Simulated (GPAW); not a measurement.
Si2Mo:

```
CELL_PARAMETERS angstrom
-1.60000 1.60000 3.93050
1.60000 -1.60000 3.93050
1.60000 1.60000 -3.93050
ATOMIC_POSITIONS crystal
Mo 0.00000 0.00000 0.00000
Si 0.66700 0.66700 0.00000
Si 0.33300 0.33300 0.00000
```

```yaml
Program: GPAW 26.7.0
Task: relaxation of cell and atoms
Functional: PBE
Dispersion: D3
Potentials_or_basis: GPAW PAW data sets (gpaw-data 1.2.1)
Cutoff: 600 eV
Basis: pw
k_mesh: 7 × 7 × 7
Occupations: fermi-dirac, width 0.05 eV
Spin: no spin polarisation
```

At the start: pressure -2.4 GPa; volume 13.42 Å³/atom.

Problem. How do energy, volume and symmetry change on relaxing?

Solution. Over 5 steps the energy falls by 2.2 meV/atom and the volume is 13.29 Å³/atom (-1.0 %); space group I4/mmm (No. 139, to 0.05 Å).

The path:
```
step  energy change (eV)  largest force (eV/Å)  pressure (GPa)  volume (Å³)
   1              0.0000                0.2740           -2.37        40.25
   2             -0.0034                0.1930           -1.70        40.13
   3             -0.0067                0.0130            0.02        39.85
   4             -0.0067                0.0044           -0.03        39.86
   5             -0.0067                0.0011           -0.03        39.86
```

Final structure:
```xyz
3
Lattice="-1.5960 1.5960 3.9123 1.5960 -1.5960 3.9123 1.5960 1.5960 -3.9123" Properties=species:S:1:pos:R:3 pbc="T T T"
Mo    0.0000    0.0000    0.0000
Si    0.0000    0.0000    5.2062
Si    0.0000    0.0000    2.6184
```

Caveat: the k mesh is coarse (spacing up to 0.40 Å⁻¹), so the values aren't converged; the real-space grid changes only in steps as the cell moves; pairwise dispersion overbinds metals, which lowers pressure and volume.

Time and hardware: the PBE+D3 cell relaxation behind this (3 atoms in its input) took 2.5 min of wall time on one thread of Arm Neoverse V1. The host was shared with other jobs, which can slow a run.
